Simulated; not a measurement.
## Calculated gradients around a point defect for CdSe with Sr replacing Cd

Defect: Sr replacing Cd, neutral cell, 32 atoms; a supercell of CdSe (wurtzite type, P6_3mc) built from a COD entry (the entry's cell lengths or inner coordinates differ somewhat from later room-temperature determinations), with all atoms left at the host's positions.

```cif
data_SrCd15Se16
_symmetry_space_group_name_H-M 'P3m1'
_symmetry_Int_Tables_number 156
_cell_length_a 8.6000
_cell_length_b 8.6000
_cell_length_c 14.0400
_cell_angle_alpha 90.000
_cell_angle_beta 90.000
_cell_angle_gamma 120.000
loop_
_atom_site_label
_atom_site_type_symbol
_atom_site_symmetry_multiplicity
_atom_site_Wyckoff_symbol
_atom_site_fract_x
_atom_site_fract_y
_atom_site_fract_z
Sr Sr 1 a 0.0000 0.0000 0.0000
Cd2 Cd 1 a 0.0000 0.0000 0.5000
Cd3 Cd 3 d 0.0000 0.5000 0.0000
Cd4 Cd 3 d 0.0000 0.5000 0.5000
Cd9 Cd 3 d 0.1667 0.8333 0.2500
Cd10 Cd 3 d 0.1667 0.8333 0.7500
Cd15 Cd 1 c 0.6667 0.3333 0.2500
Cd16 Cd 1 c 0.6667 0.3333 0.7500
Se17 Se 1 a 0.0000 0.0000 0.1925
Se18 Se 1 a 0.0000 0.0000 0.6925
Se19 Se 3 d 0.0000 0.5000 0.1925
Se20 Se 3 d 0.0000 0.5000 0.6925
Se25 Se 3 d 0.1667 0.8333 0.4425
Se26 Se 3 d 0.1667 0.8333 0.9425
Se31 Se 1 c 0.6667 0.3333 0.4425
Se32 Se 1 c 0.6667 0.3333 0.9425
```

One atom of each set is listed.

Method: Kohn–Sham DFT, PBE, plane waves and PAW, scalar-relativistic, 420 eV cutoff, Γ-centred 3×3×2 k-points, Fermi–Dirac smearing 0.01 eV.

Conventions: |V_zz| ≥ |V_yy| ≥ |V_xx|, η = (V_xx − V_yy)/V_zz, C_Q = eQV_zz/h.

Moments used: Q(87Sr) = 305.0 mb. A dash for C_Q marks nuclei without such a moment.

The last gradient column comes from a run on the pure host: its own cell of 4 atoms at the same lattice, PBE, 9×9×5 k-points, atoms as given. Small differences can come from the two k-meshes. The host run has forces up to 0.3 eV/Å, so its positions are off equilibrium and its gradients hang on them. Its pressure is 3 GPa.

(1) List the sites by distance from the defect with their parameters.

Results:

(1) The run is not spin-polarised.

```csv
site,atoms alike,distance (Å),to the next image (Å),V_zz (10²¹ V/m²),η,C_Q (MHz),V_zz (η) in the pure host
Sr,1,0.00,8.60,2.33,0.00,17.2,Cd 3.00 (0.00)
Se26,3,2.61,6.62,-19.86,0.09,–,-1.62 (0.00)
Se17,1,2.70,9.01,-18.88,0.00,–,-1.62 (0.00)
Cd9,3,4.30,7.45,2.75,0.00,–,3.00 (0.00)
Cd10,3,4.30,7.45,3.12,0.03,–,3.00 (0.00)
Cd3,3,4.30,4.30,3.16,0.22,–,3.00 (0.00)
Se18,1,4.32,9.62,-1.13,0.00,–,-1.62 (0.00)
Se32,1,5.03,5.03,-1.60,0.00,–,-1.62 (0.00)
Se19,3,5.08,5.08,-1.71,0.17,–,-1.62 (0.00)
Cd15,1,6.08,6.08,2.89,0.00,–,3.00 (0.00)
Cd16,1,6.08,6.08,3.14,0.00,–,3.00 (0.00)
Se20,3,6.09,6.09,-1.57,0.12,–,-1.62 (0.00)
Se31,1,7.95,7.95,-1.34,0.00,–,-1.62 (0.00)
Cd4,3,8.23,8.23,2.95,0.00,–,3.00 (0.00)
```

The nearest sites are listed, then the nearest (where missing) and the farthest of each element: 14 of 16 sites, with |V_zz| up to 3.28 on the others.

Against the pure host, among the host's own atoms, the gradient tensor moves most on Se26 at 2.61 Å, by 20.4 along its most changed direction (V_zz from -1.62 to -19.86, now along another axis); on Cd4, the farthest listed (8.23 Å), it moves by 0.05. On Se26 the largest value lies along another axis than in the host, so the two V_zz can't be compared directly.

The impurity has 4 Se at 2.61–2.70 Å.

The defect repeats with the cell of 32 atoms, so it feels its images. Cd3, Se32, Se19, Cd15, Cd16, Se20 and Se31 and others lie about as near to a second image as to the first, so V_zz and η there (zeros too) aren't those beside a lone defect. Without spin–orbit coupling (the program notes it for Cd and Sr) the gradients can shift by some per cent, and by up to a factor of two as the program warns. The neighbours have not yet relaxed around the defect (largest force 2.3 eV/Å), and relaxing can change the values around it severalfold.

Time and hardware: of two timed runs behind this (inputs of 4 to 32 atoms), the shorter took 41 s of wall time and the longer 90 s, on 1 to 4 threads of Arm Neoverse N1 or Arm Neoverse V2. Launch command of the longer: `dft run input.yaml --threads 4 --pin off --max-ram 8192MiB --backend cpu --events-out ev --progress --plain --runs-dir out`. The machines were shared, and the program was a development build.
